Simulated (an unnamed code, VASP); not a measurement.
# Sc3H2: VASP beside the unnamed code

```
Sc H
1.0
     3.21868    0.00000    0.00000
    -1.60934    2.78746    0.00000
     0.00000    0.00000   24.25609
Sc H
3 2
Direct
  0.66667 0.33333 0.35043
  0.33662 0.66606 0.45799
  0.00440 0.99922 0.56648
  0.67089 0.33256 0.60626
  0.33759 0.66591 0.54155
```

Alike in both runs: functional PBEsol; k mesh 9 × 9 × 1; occupations gaussian, width 0.1 eV; no spin polarisation.

The unnamed code relaxed the structure, and its values are those at the end. VASP's run is a single point on that final structure, the one shown.

|  | VASP | unnamed code |
| --- | --- | --- |
| version | VASP 6.6.1 | unnamed code |
| potentials or method | VASP PAW PBE potentials, release 64 (Sc_sv, H) | scalar-relativistic, plane waves, PAW |
| plane-wave cutoff (eV) | 520 | 420 |
| valence electrons in the cell | 35 | 35 |

The unnamed code gave:

```
gap on the k mesh at the Fermi level (eV)  : none
rms of the force components (eV/Å)         : 0.004
work function, face that differs most (eV) : 3.67
```

Problem. What did VASP give for the same quantities?

Solution. gap on the k mesh at the Fermi level (eV): none; rms of the force components (eV/Å): 0.008; work function, face that differs most (eV): 3.67.

A gap of «none» marks a metal or a gap that the smearing closes.

Caveats: the PAW data sets were made with another functional, which shifts forces and pressure a little (VASP).
